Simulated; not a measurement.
CrCuSe2:

```xyz
4
Lattice="1.8380 1.0612 6.4567 -1.8380 1.0612 6.4567 0.0000 -2.1223 6.4567" Properties=species:S:1:pos:R:3 pbc="T T T"
Se    0.0000    0.0000    5.0556
Se    0.0000    0.0000   14.3144
Cu    0.0000    0.0000   16.5807
Cr    0.0000    0.0000    0.0000
```

Base run:

```yaml
Program: an electronic-structure code
Functional: PBE
Potentials_or_basis: built-in PAW
Cutoff: "420 eV (not typed: the program's choice for these potentials)"
k_mesh: 9 × 9 × 9
Occupations: fermi-dirac, width 0.05 eV
Spin: no spin polarisation
```

Its results: band gap on the k mesh none (metal or under the smearing width); pressure -3.9 GPa; largest force 0.789 eV/Å.

Q: The run is repeated on the same cell with these changes: spin from no spin polarisation to collinear spin, antiferromagnetic start. What comes out?

A: Band gap on the k mesh 0.15 eV, indirect (least direct gap 0.54 eV); pressure 1.8 GPa; net moment -3.00 μB per cell; site moments Se +0.03, +0.07; Cu +0.00; Cr -2.80 μB; largest force 0.794 eV/Å.

Caveats: odd divisions of the mesh miss points on the zone boundary, where band edges often lie, so the gap on the mesh can be too wide (some runs).

A k mesh can miss the band edges.

Run times: of two timed runs behind this (PBE single point; inputs of 4 atoms), the shorter needed 9.8 s of wall time and the longer 39 s, on 2 threads of Arm Neoverse V2. Launch command: `dft run input.yaml --threads 2 --pin off --max-ram 5632MiB --backend cpu --events-out ev --progress --plain --runs-dir out`. The hosts were shared, so the times are rough. The program was a development build.
